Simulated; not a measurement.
YSb: course of a relaxation

Method: DFT PBE, scalar-relativistic, plane waves, PAW. (420 eV cutoff, 12×12×12 k-mesh, Gaussian smearing of 0.10 eV, no spin polarisation)

What was changed in YTe: Te → Sb on all its sites, cell and atoms relaxed.

Input:

```yaml
crystal:
  lattice:
    - [0.0, 3.0905243006, 3.0905243006]
    - [3.0905243006, 0.0, 3.0905243006]
    - [3.0905243006, 3.0905243006, 0.0]
  atoms:
    - { symbol: "Y", position: [0.0, 0.0, 0.0] }
    - { symbol: Sb, position: [0.5, 0.5, 0.5] }
basis:
  ecutwfc: 420
kpoints:
  mp_grid: { grid: [12, 12, 12] }
hamiltonian:
  xc: pbe
scf:
  occupations: { method: gaussian, width: 0.1 }
output:
  forces: true
  stress: true
  eigenvalues: true
relax:
  adjacent_minimum: "off"
  f_tol: 0.01
  max_steps: 60
  cell: { stress_tol: 0.1 }
```

F is the free energy. Steps run on the plane waves of an earlier cell, but the last one, and at times one on the way, on a freshly chosen basis, so a repeated geometry can differ a little in energy.

Steps:

```tsv
step	F − F(1) (eV)	largest force component (eV/Å)	V (Å³/atom)	P (GPa)
1	0.0000	0.000	29.519	0.69
2	-0.0005	0.000	30.106	-0.50
3	-0.0014	0.000	29.856	-0.01
4	-0.0014	0.000	29.856	-0.01
```

Relaxed structure:

```yaml
crystal:
  lattice:
    - [0.00000, 3.10225, 3.10225]
    - [3.10225, 0.00000, 3.10225]
    - [3.10225, 3.10225, 0.00000]
  atoms:
    - { symbol: Y, position: [0.00000, 0.00000, 0.00000] }
    - { symbol: Sb, position: [0.50000, 0.50000, 0.50000] }
```

The structure is cubic, space group Fm-3m (No. 225). The conventional cell has a = 6.205 Å, b = 6.205 Å, c = 6.205 Å, α = 90.00°, β = 90.00°, γ = 90.00°. Y (site symmetry m-3m) has 6 Sb at 3.10 Å as nearest neighbours. Around Sb (site symmetry m-3m) lie 6 Y at 3.10 Å.

The run converged. The run took roughly 25 core-seconds.